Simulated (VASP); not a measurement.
# WO3 (P1) in VASP: a series of runs, part 2 of 2

VASP 6.6.1.

### 5 Single point, PBEsol

File INCAR:

```
PREC = Accurate
ENCUT = 460
EDIFF = 1E-7
ISMEAR = -5
SIGMA = 0.05
LREAL = False
LASPH = True
NELM = 100
ALGO = Normal
ISIF = 2
LWAVE = False
LCHARG = False
GGA = PS
NBANDS = 42
ADDGRID = False
```

File KPOINTS:

```
regular mesh
0
Gamma
  6 6 8
```

File POSCAR:

```
WO3
1.0
    5.3031000000      0.0000000000      0.0000000000
    0.0000000000      5.3031000000      0.0000000000
    0.0000000000      0.0000000000      3.9348000000
W O
2 6
Direct
   -0.0056270000      0.4998390000      0.0589360000
    0.5023830000      0.0044010000      0.9294490000
    0.0071720000      0.4812420000      0.4895320000
    0.5111780000     -0.0204060000      0.4970820000
    0.2465630000      0.2514040000      0.0091380000
    0.7405910000      0.2343020000     -0.0075270000
    0.7450400000      0.7514430000     -0.0098000000
    0.2458510000      0.7552300000      0.0020060000
```

Potentials or basis: VASP PAW PBE potentials, release 64 (W_sv, O).

The run is started by

```
$ cat potpaw_PBE.64/W_sv/POTCAR potpaw_PBE.64/O/POTCAR > POTCAR
$ mpirun -np 1 vasp_std > vasp.out
```

OUTCAR:

```text
PREC = Accurate
   ENCUT = 460
   EDIFF = 1E-7
   ISMEAR = -5
   LREAL = False
   LASPH = True
   NELM = 100
   ISIF = 2
   GGA = PS

 Found    148 irreducible k-points:

 Following reciprocal coordinates:
            Coordinates               Weight
  0.000000  0.000000  0.000000      1.000000
  0.166667  0.000000  0.000000      2.000000
  0.000000  0.166667  0.000000      2.000000
  0.333333  0.000000  0.000000      2.000000
  0.000000  0.333333  0.000000      2.000000
  0.500000  0.000000  0.000000      1.000000
   k-points           NKPTS =    148   k-points in BZ     NKDIM =    148   number of bands    NBANDS=     42
[... 352 lines left out ...]
  Total        3.2415538      3.2238578      9.1175353      1.1031670      0.5542495      0.6239536
  in kB       46.9333456     46.6771317    132.0096681     15.9723769      8.0247887      9.0340109
  external PRESSURE =      75.2067152 kB  Pullay stress =       0.0000000 kB

 VOLUME and BASIS-vectors are now :
 -----------------------------------------------------------------------------
  energy-cutoff  :      460.00
  volume of cell :      110.66
      direct lattice vectors                 reciprocal lattice vectors
     5.303100000  0.000000000  0.000000000     0.188568950  0.000000000  0.000000000
     0.000000000  5.303100000  0.000000000     0.000000000  0.188568950  0.000000000
     0.000000000  0.000000000  3.934800000     0.000000000  0.000000000  0.254142523

 POSITION                                       TOTAL-FORCE (eV/Angst)
 -----------------------------------------------------------------------------------
      5.27326      2.65070      0.23190         1.240329      0.968517     -2.522669
      2.66419      0.02334      3.65720        -2.328617     -1.551059      1.723787
      0.03803      2.55207      1.92621        -0.566617      0.193336      3.063684
      2.71083      5.19488      1.95592        -0.354378      0.375554     -2.674723
      1.30755      1.33322      0.03596        -0.174672      0.000762     -0.468360
      3.92743      1.24253      3.90518         2.181710      2.673715      0.389988
      3.95102      3.98498      3.89624         1.051631     -1.724672      0.432265
      1.30377      4.00506      0.00789        -1.049387     -0.936153      0.056029
 -----------------------------------------------------------------------------------
    total drift:                               -0.000492      0.000729      0.000042

  FREE ENERGIE OF THE ION-ELECTRON SYSTEM (eV)
  ---------------------------------------------------
  free  energy   TOTEN  =       -75.6245635338 eV

  energy  without entropy=      -75.6245635338  energy(sigma->0) =      -75.62456353
```

OSZICAR:

```text
N       E                     dE             d eps       ncg     rms          rms(c)
DAV:   1     0.652353481162E+03    0.65235E+03   -0.34923E+04 13296   0.144E+03
DAV:   2    -0.438008809029E+02   -0.69615E+03   -0.66375E+03 14948   0.441E+02
DAV:   3    -0.911685592213E+02   -0.47368E+02   -0.46902E+02 14624   0.122E+02
DAV:   4    -0.919689665532E+02   -0.80041E+00   -0.79892E+00 14368   0.173E+01
DAV:   5    -0.919814385741E+02   -0.12472E-01   -0.12464E-01 14600   0.218E+00    0.761E+01
DAV:   6    -0.765196163621E+02    0.15462E+02   -0.66261E+01 13972   0.554E+01    0.188E+01
DAV:   7    -0.759469514389E+02    0.57266E+00   -0.70257E+00 14094   0.172E+01    0.187E+01
DAV:   8    -0.756641560621E+02    0.28280E+00   -0.10714E+00 14310   0.912E+00    0.351E+00
DAV:   9    -0.756247980963E+02    0.39358E-01   -0.10474E-01 14158   0.264E+00    0.845E-01
DAV:  10    -0.756238052316E+02    0.99286E-03   -0.83775E-03 16080   0.624E-01    0.212E-01
DAV:  11    -0.756243036999E+02   -0.49847E-03   -0.38053E-03 13686   0.423E-01    0.201E-01
DAV:  12    -0.756244347730E+02   -0.13107E-03   -0.36768E-04 14410   0.145E-01    0.288E-02
DAV:  13    -0.756245236184E+02   -0.88845E-04   -0.10747E-04 14324   0.556E-02    0.164E-02
DAV:  14    -0.756245579331E+02   -0.34315E-04   -0.28765E-05 14072   0.364E-02    0.493E-03
DAV:  15    -0.756245627767E+02   -0.48437E-05   -0.43481E-06 14222   0.119E-02    0.381E-03
DAV:  16    -0.756245632579E+02   -0.48117E-06   -0.65348E-07 13490   0.507E-03    0.136E-03
DAV:  17    -0.756245635189E+02   -0.26097E-06   -0.17133E-07 10314   0.258E-03    0.603E-04
DAV:  18    -0.756245635338E+02   -0.14920E-07   -0.34076E-08  8626   0.109E-03
   1 F= -.75624564E+02 E0= -.75624564E+02  d E =0.000000E+00
```

Hardware: 1 thread of Intel Xeon 6975P-C (Granite Rapids), shared host.

The run converged, but some of its settings lie outside the range that counts as converged, so its numbers aren't taken as properties of the crystal.

Results:

* Free energy: -75.6246 eV
* Pressure: 7.5 GPa
* Largest force: 3.473 eV/Å
* Band gap on the k mesh: 0.76 eV, indirect (least direct gap 0.77 eV)

Caveat: the cutoff is under 1.25 times the usual one of these potentials, so pressure, stress and relaxed cells hold a basis-set (Pulay) error; the PAW data sets were made with another functional, which shifts forces and pressure a little; spin-orbit coupling is left out, which moves the levels of the heavy elements; the cell was measured hot, at 1200 K.

### 6 Single point, PBEsol

INCAR, as its differences from that of step 5:

```diff
@@ -1,5 +1,5 @@
-PREC = Accurate
-ENCUT = 460
+PREC = Normal
+ENCUT = 520
 EDIFF = 1E-7
-ISMEAR = -5
+ISMEAR = 0
 SIGMA = 0.05
```

KPOINTS is that of step 5.

POSCAR is that of step 5.

Potentials or basis: VASP PAW PBE potentials, release 64 (W_sv, O).

The run is started by

```
$ cat potpaw_PBE.64/W_sv/POTCAR potpaw_PBE.64/O/POTCAR > POTCAR
$ mpirun -np 1 vasp_std > vasp.out
```

OUTCAR:

```text
PREC = Normal
   ENCUT = 520
   EDIFF = 1E-7
   ISMEAR = 0
   LREAL = False
   LASPH = True
   NELM = 100
   ISIF = 2
   GGA = PS

 Found    148 irreducible k-points:

 Following reciprocal coordinates:
            Coordinates               Weight
  0.000000  0.000000  0.000000      1.000000
  0.166667  0.000000  0.000000      2.000000
  0.000000  0.166667  0.000000      2.000000
  0.333333  0.000000  0.000000      2.000000
  0.000000  0.333333  0.000000      2.000000
  0.500000  0.000000  0.000000      1.000000
   k-points           NKPTS =    148   k-points in BZ     NKDIM =    148   number of bands    NBANDS=     42
   number of dos      NEDOS =    301   number of ions     NIONS =      8
   total plane-waves  NPLWV =  21600
   dimension x,y,z NGX =    30 NGY =   30 NGZ =   24
   dimension x,y,z NGXF=    60 NGYF=   60 NGZF=   48
   ions per type =               2   6
   NGX,Y,Z   is equivalent  to a cutoff of   9.40,  9.40, 10.14 a.u.
   NGXF,Y,Z  is equivalent  to a cutoff of  18.81, 18.81, 20.28 a.u.
 SYSTEM =  unknown system
   PREC   = normal    normal or accurate (medium, high low for compatibility)
[... 65 lines left out ...]
  band No.  band energies     occupation
      1     -73.1374      2.00000
      2     -72.8101      2.00000
      3     -37.6257      2.00000
      4     -37.3641      2.00000
      5     -37.3433      2.00000
      6     -37.2912      2.00000
[... 259 lines left out ...]
     41       9.8365      0.00000
     42       9.9489      0.00000

 [... further k-points ...]

------------------------ aborting loop because EDIFF is reached ----------------------------------------

  FORCE on cell =-STRESS in cart. coord.  units (eV):
  Direction    XX          YY          ZZ          XY          YZ          ZX
  --------------------------------------------------------------------------------------
  -------------------------------------------------------------------------------------
  Total        3.8211707      3.8035199      9.7209728      1.1052998      0.5542108      0.6235687
  in kB       55.3254203     55.0698603    140.7466330     16.0032564      8.0242275      9.0284375
  external PRESSURE =      83.7139712 kB  Pullay stress =       0.0000000 kB

 VOLUME and BASIS-vectors are now :
 -----------------------------------------------------------------------------
  energy-cutoff  :      520.00
  volume of cell :      110.66
      direct lattice vectors                 reciprocal lattice vectors
     5.303100000  0.000000000  0.000000000     0.188568950  0.000000000  0.000000000
     0.000000000  5.303100000  0.000000000     0.000000000  0.188568950  0.000000000
     0.000000000  0.000000000  3.934800000     0.000000000  0.000000000  0.254142523

 POSITION                                       TOTAL-FORCE (eV/Angst)
 -----------------------------------------------------------------------------------
      5.27326      2.65070      0.23190         1.239761      0.968619     -2.519792
      2.66419      0.02334      3.65720        -2.328607     -1.550239      1.720628
      0.03803      2.55207      1.92621        -0.567147      0.194362      3.062094
      2.71083      5.19488      1.95592        -0.353721      0.376281     -2.673346
      1.30755      1.33322      0.03596        -0.173194     -0.000057     -0.467285
      3.92743      1.24253      3.90518         2.178520      2.671283      0.388833
      3.95102      3.98498      3.89624         1.051969     -1.723549      0.431885
      1.30377      4.00506      0.00789        -1.047580     -0.936700      0.056983
 -----------------------------------------------------------------------------------
    total drift:                                0.004531     -0.001693     -0.000795

  FREE ENERGIE OF THE ION-ELECTRON SYSTEM (eV)
  ---------------------------------------------------
  free  energy   TOTEN  =       -75.6092311817 eV

  energy  without entropy=      -75.6092311817  energy(sigma->0) =      -75.60923118
```

OSZICAR:

```text
N       E                     dE             d eps       ncg     rms          rms(c)
DAV:   1     0.688262153656E+03    0.68826E+03   -0.37113E+04 13176   0.158E+03
DAV:   2    -0.402168431499E+02   -0.72848E+03   -0.69593E+03 14934   0.462E+02
DAV:   3    -0.910947736606E+02   -0.50878E+02   -0.50347E+02 14652   0.128E+02
DAV:   4    -0.919820425867E+02   -0.88727E+00   -0.88565E+00 14398   0.185E+01
DAV:   5    -0.919956519372E+02   -0.13609E-01   -0.13602E-01 14670   0.232E+00    0.761E+01
DAV:   6    -0.765192098378E+02    0.15476E+02   -0.66786E+01 14044   0.556E+01    0.188E+01
DAV:   7    -0.759342637537E+02    0.58495E+00   -0.71153E+00 14068   0.173E+01    0.188E+01
DAV:   8    -0.756492437700E+02    0.28502E+00   -0.10864E+00 14264   0.918E+00    0.354E+00
DAV:   9    -0.756094676106E+02    0.39776E-01   -0.10604E-01 14230   0.266E+00    0.846E-01
DAV:  10    -0.756084875610E+02    0.98005E-03   -0.85506E-03 15990   0.632E-01    0.212E-01
DAV:  11    -0.756089781537E+02   -0.49059E-03   -0.37813E-03 13676   0.423E-01    0.201E-01
DAV:  12    -0.756091069156E+02   -0.12876E-03   -0.36573E-04 14464   0.145E-01    0.291E-02
DAV:  13    -0.756091944962E+02   -0.87581E-04   -0.10852E-04 14446   0.563E-02    0.166E-02
DAV:  14    -0.756092263441E+02   -0.31848E-04   -0.26879E-05 14236   0.360E-02    0.468E-03
DAV:  15    -0.756092305668E+02   -0.42227E-05   -0.38837E-06 14378   0.115E-02    0.377E-03
DAV:  16    -0.756092309581E+02   -0.39135E-06   -0.58786E-07 13490   0.490E-03    0.137E-03
DAV:  17    -0.756092311752E+02   -0.21709E-06   -0.13735E-07  9814   0.242E-03    0.579E-04
DAV:  18    -0.756092311817E+02   -0.64556E-08   -0.28395E-08  8448   0.990E-04
   1 F= -.75609231E+02 E0= -.75609231E+02  d E =-.117937E-22
```

stdout:

```text
POSCAR found type information on POSCAR W O
 POSCAR found :  2 types and       8 ions
 scaLAPACK will be used
 -----------------------------------------------------------------------------
|                                                                             |
|                                                                             |
|     You enforced a specific xc type in the INCAR file but a different       |
|     I HOPE YOU KNOW WHAT YOU ARE DOING!                                     |
|                                                                             |
 -----------------------------------------------------------------------------

 LDA part: xc-table for (Slater+PW92), standard interpolation
 POSCAR, INCAR and KPOINTS ok, starting setup
 FFT: planning ... GRIDC
 FFT: planning ... GRID_SOFT
 FFT: planning ... GRID
 WAVECAR not read
 entering main loop
```

These settings aren't checked as converged: the numbers below hold their error.

Results:

| Item | Value |
| --- | --- |
| Free energy | -75.6092 eV |
| Pressure | 8.4 GPa |
| Largest force | 3.469 eV/Å |
| Band gap on the k mesh | 0.76 eV, indirect (least direct gap 0.77 eV) |

Caveat: the PAW data sets were made with another functional, which shifts forces and pressure a little; spin-orbit coupling is left out, which moves the levels of the heavy elements; the cell was measured hot, at 1200 K.

### 7 Single point, PBEsol

INCAR, as its differences from that of step 6:

```diff
@@ -1,4 +1,4 @@
-PREC = Normal
+PREC = Accurate
 ENCUT = 520
-EDIFF = 1E-7
+EDIFF = 1E-5
 ISMEAR = 0
```

KPOINTS is that of step 6.

POSCAR is that of step 6.

Potentials or basis: VASP PAW PBE potentials, release 64 (W_sv, O).

The run is started by

```
$ cat potpaw_PBE.64/W_sv/POTCAR potpaw_PBE.64/O/POTCAR > POTCAR
$ mpirun -np 1 vasp_std > vasp.out
```

OUTCAR:

```text
PREC = Accurate
   ENCUT = 520
   EDIFF = 1E-5
   ISMEAR = 0
   LREAL = False
   LASPH = True
   NELM = 100
   ISIF = 2
   GGA = PS

 Found    148 irreducible k-points:

 Following reciprocal coordinates:
            Coordinates               Weight
  0.000000  0.000000  0.000000      1.000000
  0.166667  0.000000  0.000000      2.000000
[... 355 lines left out ...]
  -------------------------------------------------------------------------------------
  Total        3.8144963      3.7975465      9.7241348      1.1039746      0.5535784      0.6233346
  in kB       55.2287842     54.9833735    140.7924144     15.9840699      8.0150715      9.0250480
  external PRESSURE =      83.6681907 kB  Pullay stress =       0.0000000 kB

 VOLUME and BASIS-vectors are now :
 -----------------------------------------------------------------------------
  energy-cutoff  :      520.00
  volume of cell :      110.66
      direct lattice vectors                 reciprocal lattice vectors
     5.303100000  0.000000000  0.000000000     0.188568950  0.000000000  0.000000000
     0.000000000  5.303100000  0.000000000     0.000000000  0.188568950  0.000000000
     0.000000000  0.000000000  3.934800000     0.000000000  0.000000000  0.254142523

 POSITION                                       TOTAL-FORCE (eV/Angst)
 -----------------------------------------------------------------------------------
      5.27326      2.65070      0.23190         1.240046      0.968163     -2.519709
      2.66419      0.02334      3.65720        -2.327106     -1.549905      1.720670
      0.03803      2.55207      1.92621        -0.566514      0.192948      3.060865
      2.71083      5.19488      1.95592        -0.353754      0.375394     -2.671825
      1.30755      1.33322      0.03596        -0.174526      0.000819     -0.467856
      3.92743      1.24253      3.90518         2.179617      2.671121      0.389402
      3.95102      3.98498      3.89624         1.050865     -1.722964      0.432011
      1.30377      4.00506      0.00789        -1.048627     -0.935576      0.056442
 -----------------------------------------------------------------------------------
    total drift:                               -0.000635      0.000943      0.000093

  FREE ENERGIE OF THE ION-ELECTRON SYSTEM (eV)
  ---------------------------------------------------
  free  energy   TOTEN  =       -75.6088513179 eV

  energy  without entropy=      -75.6088513179  energy(sigma->0) =      -75.60885132
```

OSZICAR:

```text
N       E                     dE             d eps       ncg     rms          rms(c)
DAV:   1     0.688261990691E+03    0.68826E+03   -0.37113E+04 13176   0.158E+03
DAV:   2    -0.402166305178E+02   -0.72848E+03   -0.69593E+03 14934   0.462E+02
DAV:   3    -0.910945122879E+02   -0.50878E+02   -0.50347E+02 14652   0.128E+02
DAV:   4    -0.919817782151E+02   -0.88727E+00   -0.88565E+00 14398   0.185E+01
DAV:   5    -0.919953874592E+02   -0.13609E-01   -0.13602E-01 14670   0.232E+00    0.761E+01
DAV:   6    -0.765188053561E+02    0.15477E+02   -0.66787E+01 14044   0.556E+01    0.188E+01
DAV:   7    -0.759338271076E+02    0.58498E+00   -0.71156E+00 14068   0.173E+01    0.188E+01
DAV:   8    -0.756488920645E+02    0.28494E+00   -0.10865E+00 14264   0.918E+00    0.354E+00
DAV:   9    -0.756090778925E+02    0.39814E-01   -0.10604E-01 14228   0.266E+00    0.846E-01
DAV:  10    -0.756080831833E+02    0.99471E-03   -0.85542E-03 15988   0.633E-01    0.212E-01
DAV:  11    -0.756085883849E+02   -0.50520E-03   -0.37902E-03 13624   0.424E-01    0.201E-01
DAV:  12    -0.756087234181E+02   -0.13503E-03   -0.36858E-04 14418   0.146E-01    0.290E-02
DAV:  13    -0.756088126068E+02   -0.89189E-04   -0.10921E-04 12696   0.565E-02    0.166E-02
DAV:  14    -0.756088464942E+02   -0.33887E-04   -0.28685E-05 11630   0.375E-02    0.452E-03
DAV:  15    -0.756088513179E+02   -0.48236E-05   -0.43782E-06  8370   0.132E-02
   1 F= -.75608851E+02 E0= -.75608851E+02  d E =-.132489E-22
```

The run converged, but some of its settings lie outside the range that counts as converged, so its numbers aren't taken as properties of the crystal.

What came out:

* Free energy: -75.6089 eV
* Pressure: 8.4 GPa
* Largest force: 3.469 eV/Å
* Band gap on the k mesh: 0.76 eV, indirect (least direct gap 0.77 eV)

Caveat: the PAW data sets were made with another functional, which shifts forces and pressure a little; spin-orbit coupling is left out, which moves the levels of the heavy elements; the cell was measured hot, at 1200 K.
